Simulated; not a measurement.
TiCd:

```
CELL_PARAMETERS angstrom
2.90400 0.00000 0.00000
0.00000 2.90400 0.00000
0.00000 0.00000 8.95400
ATOMIC_POSITIONS crystal
Cd 0.50000 0.00000 0.87000
Cd 0.00000 0.50000 0.13000
Ti 0.50000 0.00000 0.39200
Ti 0.00000 0.50000 0.60800
```

* Program: an electronic-structure code
* Task: single point
* Functional: PBE
* Potentials or basis: built-in PAW
* Cutoff: 420 eV (not typed: the program's choice for these potentials)
* k mesh: 9 × 9 × 3
* Occupations: fermi-dirac, width 0.05 eV
* Spin: no spin polarisation

On this cell: pressure 1.4 GPa; largest force 0.284 eV/Å; band gap on the k mesh none (metal or under the smearing width).

The same run follows on a disturbed copy (atoms moved at random, drawn with an rms of 0.05 Å):

```
Cd Ti
1.0
     2.90400    0.00000    0.00000
     0.00000    2.90400    0.00000
     0.00000    0.00000    8.95400
Cd Ti
2 2
Direct
  0.47910 0.98762 0.87174
  0.98642 0.51690 0.12987
  0.52041 0.00698 0.39230
  0.00530 0.50483 0.61067
```

Q: What changes?

A: The energy (extrapolated to zero smearing) moves by +4.8 meV/atom; pressure 1.3 GPa; largest force 0.358 eV/Å; band gap on the k mesh none (metal or under the smearing width).

Forces in eV/Å, atoms in the order of the input:
```
Cd   0.095  0.099 -0.310
Cd   0.094 -0.075  0.337
Ti  -0.193  0.019 -0.010
Ti   0.004 -0.043 -0.017
```

Stress tensor (GPa, compression positive):
```
1.05 0.02 0.18
0.02 0.99 0.20
0.18 0.20 1.85
```

Of two timed runs behind this (PBE single point; inputs of 4 atoms), the shorter took 4.3 s of wall time and the longer 12 s, on 2 threads of Intel Xeon at 2.7 GHz. Launch command: `dft run input.yaml --threads 2 --pin off --max-ram 5120MiB --backend cpu --events-out ev --progress --plain --runs-dir out`. The hosts were shared, so the times are rough. The program was a development build.
